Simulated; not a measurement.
**NaGdSe2 (R-3m): majority and minority states**

```xyz
4
Lattice="2.0854 1.2040 6.9123 -2.0854 1.2040 6.9123 0.0000 -2.4080 6.9123" Properties=species:S:1:pos:R:3 pbc="T T T"
Na    0.0000    0.0000   10.3685
Gd    0.0000    0.0000    0.0000
Se    0.0000    0.0000   15.4394
Se    0.0000    0.0000    5.2976
```

Geometry: a structure from the Materials Project; nothing is relaxed.

Functional, mesh and filling: PBE, 6×6×6 k mesh, Fermi–Dirac smearing of 0.02 eV. LAPW is all-electron LAPW. Site moments are integrated in spheres about the atoms. Start moments (μB): Gd2 7. DFT+U (Dudarev's form): U = 4.0 eV on Gd f.

Density of states, smoothed by a Gaussian of 0.15 eV:

| E − E_F (eV) | majority (states/eV/cell) | minority (states/eV/cell) |
| --- | --- | --- |
| -7.00 | 14.91 | 0.00 |
| -6.60 | 0.07 | 0.00 |
| -6.20 | 0.00 | 0.00 |
| -5.80 | 0.00 | 0.00 |
| -5.40 | 0.00 | 0.00 |
| -5.00 | 0.00 | 0.00 |
| -4.60 | 0.00 | 0.00 |
| -4.20 | 0.31 | 0.14 |
| -3.80 | 1.73 | 1.46 |
| -3.40 | 1.91 | 1.75 |
| -3.00 | 1.49 | 1.64 |
| -2.60 | 2.58 | 2.22 |
| -2.20 | 2.52 | 3.17 |
| -1.80 | 2.25 | 2.60 |
| -1.40 | 1.51 | 1.57 |
| -1.00 | 0.53 | 0.25 |
| -0.60 | 0.02 | 0.00 |
| -0.20 | 0.00 | 0.00 |
| 0.20 | 0.00 | 0.00 |
| 0.60 | 0.00 | 0.00 |
| 1.00 | 0.20 | 0.00 |
| 1.40 | 0.87 | 0.28 |
| 1.80 | 1.29 | 3.60 |
| 2.20 | 0.88 | 14.76 |
| 2.60 | 1.24 | 2.00 |
| 3.00 | 1.63 | 1.14 |
| 3.40 | 2.13 | 1.45 |
| 3.80 | 1.24 | 1.82 |
| 4.20 | 1.62 | 1.89 |

**Question.** What spin moment does the cell carry?

**Answer.** 7.00 μB. Site moments (μB): Na1 -0.01, Gd2 7.04, Se3 -0.03, Se4 -0.03.

Löwdin populations of d and f shells (filled inner shells left out):

```
 shell    up  down
Gd2 5d  1.02  0.88
Gd2 4f  7.00  0.05
```

Further occupied bands lie below the window, the nearest with its top at -7.1 eV.

Spin–orbit coupling is left out although heavy atoms are present. With open f shells a run can end in a state that isn't the lowest. These are results for the start and cell typed. The real compound can order otherwise, in a larger cell, or not at all, since semilocal functionals without spin fluctuations often overstate magnetism; near a collapse of the moment, mesh and smearing move it by tens of per cent.

Time and hardware: the run behind this (4 atoms in its input) took 53 s of wall time on 2 threads of Arm Neoverse V2, with a peak memory of 0.81 GiB. Launch command: `dft run input.yaml --threads 2 --pin off --max-ram 6144MiB --backend cpu --events-out ev --progress --plain --runs-dir out`. The host was shared with other jobs. The program was a development build.
